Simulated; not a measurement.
Crystal: LaGe3Rh.

```
La Rh Ge
1.0
    -2.21609    2.21609    5.05065
     2.21609   -2.21609    5.05065
     2.21609    2.21609   -5.05065
La Rh Ge
1 1 3
Direct
  0.57868 0.57868 0.00000
  0.23888 0.23888 0.00000
  0.00038 0.00038 0.00000
  0.84193 0.34193 0.50000
  0.34193 0.84193 0.50000
```

The cell is a database's computed one.

```yaml
Program: an electronic-structure code
Task: relaxation of cell and atoms
Functional: PBE
Potentials_or_basis: built-in PAW
Cutoff: "420 eV (not typed: the program's choice for these potentials)"
k_mesh: 9 × 9 × 9
Occupations: fermi-dirac, width 0.05 eV
Spin: no spin polarisation
```

At the start: volume 19.84 Å³/atom.

Q: Where does the relaxation end?

A: It ends after 4 steps and the volume is 20.23 Å³/atom (+1.9 %); space group I4mm (No. 107, to 0.05 Å).

Step by step:
```tsv
step	energy change (eV)	largest force (eV/Å)	volume (Å³)
1	0.0000	0.0706	99.22
2	-0.0086	0.0701	101.90
3	-0.0112	0.0065	101.14
4	-0.0116	0.0065	101.14
```

Final structure:
```xyz
5
Lattice="-2.2312 2.2312 5.0788 2.2312 -2.2312 5.0788 2.2312 2.2312 -5.0788" Properties=species:S:1:pos:R:3 pbc="T T T"
La    0.0000    0.0000    5.8825
Rh    0.0000    0.0000    2.4272
Ge    0.0000    0.0000    0.0061
Ge    0.0000    2.2312    3.4694
Ge    2.2312    0.0000    3.4694
```

Caveat: the plane-wave basis is chosen anew once the cell has moved, so the energies of steps on either side of that aren't comparable.

Timing: the PBE cell relaxation behind this (5 atoms in its input) took 41 s of wall time on 2 threads of Intel Xeon Platinum 8488C (Sapphire Rapids), with a peak memory of 0.63 GiB. Launch command: `dft run input.yaml --threads 2 --pin off --max-ram 5632MiB --backend cpu --events-out ev --progress --plain --runs-dir out`. The host was shared, so the time is rough. The program was a development build.
